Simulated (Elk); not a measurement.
# GaN and the effect of the functional

Symmetry: F-43m, No. 216, cubic system. Conventional cell: a = 4.507 Å, b = 4.507 Å, c = 4.507 Å, α = 90.00°, β = 90.00°, γ = 90.00°. Ga (site symmetry -43m) is surrounded by 4 N at 1.95 Å. N (site symmetry -43m) has 4 Ga at 1.95 Å as nearest neighbours.

Kept alike: task band structure; k mesh 10 × 10 × 10; occupations fermi-dirac, width 0.05 eV; no spin polarisation. Program: Elk, all-electron APW+lo. The mesh is that of the run's cell of 2 atoms. No spin-orbit coupling.

| functional | band gap (eV) |
| --- | --- |
| LDA | 1.732 |
| PBE | 1.728 |
| PBEsol | 1.672 |

Gaps are the smaller of the mesh's and the band path's.

Task: What does the functional change here?

Result: The band gap runs from 1.672 (PBEsol) to 1.732 eV (LDA). From PBE: LDA +0.004; PBEsol -0.056. Measured: 3.299 eV (a printed reference work); nearest LDA; PBE, 1.567 eV off. Semilocal gaps fall short of quasiparticle gaps.

Wall time of the runs with 2 atoms in the input: LDA band structure, 68 s; PBEsol band structure, 70 s; PBE band structure, 74 s. They ran on 2 threads of Arm Neoverse N1. The times give a sense of scale, and aren't a controlled comparison. The hosts were shared with other jobs.
